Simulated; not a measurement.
## Levels of theory for LiAsSe2 (Cc)

All numbers come from an electronic-structure code. Computed at 0 K without zero-point motion; no magnetic order is allowed.

The cell is LiAsSe2 (from a published structure); cell and atoms were relaxed with r2SCAN. Space group Cc (No. 9), monoclinic; a = 12.490 Å, b = 5.614 Å, c = 5.618 Å, β = 112.7° in the conventional setting, 22.71 Å³ an atom. Around Li lie 6 Se at 2.78–2.99 Å; around As lie 3 Se at 2.33–2.49 Å; around Se lie 2 As at 2.48–2.49 Å and 2 Li at 2.80–2.99 Å; around Se lie 1 As at 2.33 Å and 4 Li at 2.78–2.85 Å.

```
Li As Se
1.0
     6.24506   -2.80722    0.02659
     6.24506    2.80722    0.02659
    -2.19433    0.00000    5.17203
Li As Se
2 2 4
Cartesian
  6.2434 1.3056 0.0662
  5.1463 -1.3056 2.6522
  2.8332 1.5918 1.7528
  1.7361 -1.5918 4.3389
  7.6848 -1.1990 3.8263
  8.7819 1.1990 1.2403
  5.0161 1.4783 2.5578
  3.9190 -1.4783 5.1438
```

Band edges at fixed r2SCAN geometry:
```csv
level,k mesh,gap (eV),kind,edges,least direct gap (eV)
PBE+SOC,6×6×6,0.72,indirect,"(-0.083, 0.464, -3/8) → Γ–C (0.86)",0.85
r2SCAN,6×6×6,0.91,indirect,"(-0.083, 0.464, -3/8) → Γ–C (0.86)",1.05
HSE06,4×4×4,1.27,indirect,"(-0.083, 0.464, -3/8) → Γ–C (0.86)",1.39
PBE0,4×4×4,1.88,indirect,"(-0.083, 0.464, -3/8) → Γ–C (0.86)",2.02
```
PBE+SOC: smearing of 0.02 eV; the others have fixed occupations.
Wave cutoffs: 420 eV, 500 eV (r2SCAN).
Points off the special ones are mesh points or PBE's searched band edges, reused at the other levels. PBE's own run along the path (0.83 eV) came before the search for the edges and missed one, so it isn't listed.

The HSE06 gap is indirect, 1.27 eV (k = (-0.083, 0.464, -3/8) to Γ–C (0.86 of the way from Γ)), below the direct gap of 1.39 eV at Γ–C (0.86 of the way from Γ).

All these functionals give a gap of the same kind, indirect.

Only the levels marked +SOC include spin-orbit coupling.

Coordinates of k points refer to the reciprocal vectors of the primitive cell of the runs.

The meshes of the hybrids are coarse, so their gaps aren't converged to the digits shown.

Wall time of the runs with 8 atoms in the input, where recorded: PBE band structure, 42 s; r2SCAN single point, 58 s; PBE relaxation, 3.1 min; r2SCAN relaxation, 4.9 min. They ran on 2 threads (processor not recorded). Launch command: `dft run input.yaml --threads 2 --pin off --max-ram 18432MiB --backend cpu --events-out ev --progress --plain --runs-dir out`. The times give a sense of scale, and aren't a controlled comparison. The program was a development build.
